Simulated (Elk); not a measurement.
# Turning relativity up and down in HfH₂

```
CELL_PARAMETERS angstrom
-1.73900 1.73900 2.18050
1.73900 -1.73900 2.18050
1.73900 1.73900 -2.18050
ATOMIC_POSITIONS crystal
Hf 0.00000 0.00000 0.00000
H 0.75000 0.25000 0.50000
H 0.25000 0.75000 0.50000
```

The cell is entry 2310961 of the Crystallography Open Database, unrelaxed.

Computed with Elk 11.2.3 (with local patches); functional PBE, scalar-relativistic. Settings: a Γ-centred 13×13×13 k mesh, Fermi–Dirac smearing of 0.054 eV, R·Kmax = 7.5, lmax = 8, sphere radii Hf 2.45, H 1.22 bohr, no spin polarisation. Methods: all-electron APW+lo with Dirac cores.

Spin–orbit coupling is left out of the bands (the Dirac cores keep it), which matters for the heavy atoms. Elk's basis wasn't converged run by run.

The speed of light is multiplied by the factor in the first column at a fixed cell: 100 is the non-relativistic limit, and factors under 1 make relativity stronger than in nature. Core levels are depths below the Fermi level (valence top where gapped); d and s states are counted within 12 eV under the Fermi level.

```json
{"c/c0": "0.75", "N(EF), interpolated DOS (states/eV/atom)": "0.21", "Hf 4s (eV)": "596.3", "Hf 4p splitting (eV)": "127.68", "centre of filled d (eV)": "-3.46", "filled s in the sphere (e)": "0.26", "sphere electrons − Z, Hf": "-2.402"}
{"c/c0": "1", "N(EF), interpolated DOS (states/eV/atom)": "0.17", "Hf 4s (eV)": "507.3", "Hf 4p splitting (eV)": "58.46", "centre of filled d (eV)": "-3.33", "filled s in the sphere (e)": "?", "sphere electrons − Z, Hf": "-2.392"}
{"c/c0": "1.3", "N(EF), interpolated DOS (states/eV/atom)": "0.17", "Hf 4s (eV)": "471.2", "Hf 4p splitting (eV)": "31.48", "centre of filled d (eV)": "-3.25", "filled s in the sphere (e)": "0.16", "sphere electrons − Z, Hf": "-2.382"}
{"c/c0": "100", "N(EF), interpolated DOS (states/eV/atom)": "0.18", "Hf 4s (eV)": "427.6", "Hf 4p splitting (eV)": "0.00", "centre of filled d (eV)": "-3.13", "filled s in the sphere (e)": "0.13", "sphere electrons − Z, Hf": "-2.364"}
```

Problem. Fill in "filled s in the sphere (e)" for the row "1".

Solution. 0.18.

Problem. One more run gave N(EF), interpolated DOS (states/eV/atom) = 0.17, Hf 4s (eV) = 459.4, Hf 4p splitting (eV) = 22.90, centre of filled d (eV) = -3.22, filled s in the sphere (e) = 0.15, sphere electrons − Z, Hf = -2.378. By which factor was the speed of light scaled?

Solution. 1.5. The s level of the table deepens steadily as c falls, which places it among the rows.

Problem. How does the Hf 4p splitting scale with c?

Solution. From c/c0 = 0.75 to 1.3 it falls from 127.68 to 31.48 eV, a power of c^-2.55. First-order theory gives c^−2; the excess comes from higher orders in (Z/c)², which pull the p1/2 state in.

Time and hardware: 5 timed runs behind this (inputs of 3 atoms) needed 2.5 to 4 min of wall time each (median 2.6 min), on one thread of AMD EPYC 7R43 (Zen 3). Launch command: `OMP_NUM_THREADS=1 elk`. The hosts were shared with other jobs.
